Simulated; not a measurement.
# Debugging a calculation of Mo₂N

Intended: Mo₂N, r2SCAN, plane waves and PAW. The input:

```yaml
crystal:
  lattice:
    - [1.4407811828, 0.8318354038, 5.0020960731]
    - [-1.4407811828, 0.8318354038, 5.0020960731]
    - [0.0, -1.6636708075, 5.0020960731]
  atoms:
    - { symbol: Mo, position: [0.24289148, 0.24289148, 0.24289148] }
    - { symbol: Mo, position: [0.75710852, 0.75710852, 0.75710852] }
    - { symbol: "N", position: [0.0, 0.0, 0.0], spin: 2.0 }
basis:
  ecutwfc: 500
kpoints:
  mp_grid: { grid: [18, 18, 18] }
hamiltonian:
  xc: r2scan
scf:
  occupations: { method: gaussian, width: 0.1 }
output:
  forces: true
  stress: true
  eigenvalues: true
  populations: true
magnetization:
  spin_polarized: false
```

Command:

```bash
dft run input.yaml --threads 1 --pin off --max-ram 2560MiB --backend cpu --events-out ev --progress --plain --runs-dir out
```

The program printed:

```text
Error: inconsistent input (magnetization.spin_polarized): false but per-atom `spin:`, `per_species`, `initial_magnetization`, `magnetic_field`, or `spin_locking` is set
```

**Question.** What is the cause?
A. A smearing wider than the gap allows
B. A relaxation cut at too few steps
C. Starting moments without spin polarisation
D. Lattice vectors in bohr read as angstrom
E. A functional's name that the program doesn't know

**Answer.** C. Moments need two spin channels. The cure is the moments removed, as this run is meant to be without spin (a magnetic crystal would need spin polarisation switched on instead).

Fix:

```diff
 crystal:
   atoms:
-    - { symbol: "N", position: [0.0, 0.0, 0.0], spin: 2.0 }
+    - { symbol: "N", position: [0.0, 0.0, 0.0] }
-magnetization:
-  spin_polarized: false
```

With the mended input the run converges and gives a pressure of -0.94 GPa, a largest force of 0.013 eV/Å, no gap.

The mended run took 47 s on 1 thread of Intel(R) Xeon(R) Platinum 8259CL CPU @ 2.50GHz (Skylake/Cascade Lake), with other jobs on the host, peak memory 0.82 GiB.